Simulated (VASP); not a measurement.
LiHg: relaxation of cell and atoms with PBE

Crystal: LiHg.

```
Hg Li
1.0
     3.28700    0.00000    0.00000
     0.00000    3.28700    0.00000
     0.00000    0.00000    3.28700
Hg Li
1 1
Cartesian
  1.6435 1.6435 1.6435
  0.0000 0.0000 0.0000
```

```json
{
  "Program": "VASP 6.6.1",
  "Task": "relaxation of cell and atoms",
  "Functional": "PBE",
  "Potentials or basis": "VASP PAW PBE potentials, release 64 (Hg, Li_sv)",
  "Cutoff": "600 eV",
  "k mesh": "8 × 8 × 8",
  "Occupations": "fermi-dirac, width 0.05 eV",
  "Spin": "no spin polarisation",
  "Target pressure": "2 GPa",
  "Further INCAR settings": "ALGO = Normal; EDIFF = 1e-06; IBRION = 2; EDIFFG = -0.005; NSW = 60; ISIF = 3"
}
```

* Relaxed volume: 17.78 Å³/atom
* Relaxed cell: a = 3.288 Å, b = 3.288 Å, c = 3.288 Å, α = 90.00°, β = 90.00°, γ = 90.00°
* Space group after relaxing (to 0.05 Å): Pm-3m (No. 221)
* Energy change on relaxing (the enthalpy is what falls): -0.3 meV/atom
* Ionic steps: 2
* Pressure after relaxing: 2.0 GPa
* Band gap on the k mesh: none (metal or under the smearing width)

Step by step:
| step | energy change (eV) | largest force (eV/Å) | pressure (GPa) | volume (Å³) |
| --- | --- | --- | --- | --- |
| 1 | 0.0000 | 0.0000 | 2.07 | 35.51 |
| 2 | -0.0005 | 0.0000 | 2.04 | 35.55 |

Final structure:
```
Hg Li
1.0
     3.28826    0.00000    0.00000
     0.00000    3.28826    0.00000
     0.00000    0.00000    3.28826
Hg Li
1 1
Direct
  0.50000 0.50000 0.50000
  0.00000 0.00000 0.00000
```

Levels at points of the mesh, in eV from the Fermi level:
```csv
k point,band 3,band 4,band 5,band 6,band 7,band 8,band 9,band 10,band 11
"(0.00, 0.00, 0.00)",-7.82,-7.82,-6.64,-6.64,-6.64,5.32,5.32,5.32,10.38
"(0.50, 0.00, 0.00)",-7.70,-7.07,-7.07,-6.60,-4.50,-2.37,9.52,9.52,10.18
"(0.50, 0.50, 0.00)",-7.53,-6.98,-6.98,-6.20,-1.70,-0.94,-0.94,5.48,10.43
"(0.50, 0.50, 0.50)",-7.71,-7.71,-6.17,-6.17,1.19,2.56,2.56,2.56,5.28
```

It took 18 s on 1 thread of Intel(R) Xeon(R) Platinum 8488C (Sapphire Rapids) (shared host), peak memory 0.17 GiB.

Caveat: the cutoff is under 1.25 times the usual one of these potentials, so pressure, stress and relaxed cells hold a basis-set (Pulay) error; the cell is relaxed towards a set pressure, so the enthalpy falls and the energy may rise. The run has no spin-orbit coupling, so splittings on Hg are missing.
